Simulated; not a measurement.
ThP: levels with and without spin–orbit coupling

```
CELL_PARAMETERS angstrom
0.00000 2.91350 2.91350
2.91350 0.00000 2.91350
2.91350 2.91350 0.00000
ATOMIC_POSITIONS crystal
Th 0.00000 0.00000 0.00000
P 0.50000 0.50000 0.50000
```

Atom numbers follow the list: Th1, P2.

Conventional cell: a = 5.827 Å, b = 5.827 Å, c = 5.827 Å, α = 90.00°, β = 90.00°, γ = 90.00°. Th (atom 1) is surrounded by 6 P at 2.91 Å. P (atom 2) has 6 Th at 2.91 Å as nearest neighbours.

The cell is COD entry 2300553, as deposited and not checked against the literature; nothing was relaxed.

Methods: DFT, PBE, all-electron LAPW, scalar-relativistic; DFT, PBE, all-electron LAPW, Dirac equation with spin-orbit coupling.

Sampling and basis: a Γ-centred 12×12×12 k mesh, Fermi–Dirac smearing of 0.03 eV, basis error target 0.25 meV/atom, no spin polarisation.

Levels between -6 and 1 eV, each run counted from its own valence-band top where it has a gap, else its Fermi level. Scalar levels are listed once for both spins; with the coupling every spinor state is counted. Levels near the edges of the range can cross them.

Q: At Γ (0.000, 0.000, 0.000) the scalar-relativistic levels are -1.70 (×3), 0.15 (×3). What are they with spin–orbit coupling?

A: -1.84 (×2), -1.63 (×4), 0.02 (×4), 0.31 (×2).

Q: At K (0.375, 0.375, 0.750) the scalar-relativistic levels are -3.34, -2.51, -2.13, -0.51. What are they with spin–orbit coupling?

A: -3.47 (×2), -2.60 (×2), -1.99 (×2), -0.50 (×2).

Of two timed runs behind this (inputs of 2 atoms), the shorter needed 47 s of wall time and the longer 2.2 min, on one thread of Intel Xeon Platinum 8488C (Sapphire Rapids), where recorded. Launch command of the longer: `dft run input.yaml --threads 1 --pin off --max-ram 2048MiB --backend cpu --events-out ev --progress --plain --runs-dir out`. Some hosts were shared with other jobs. The program was a development build.
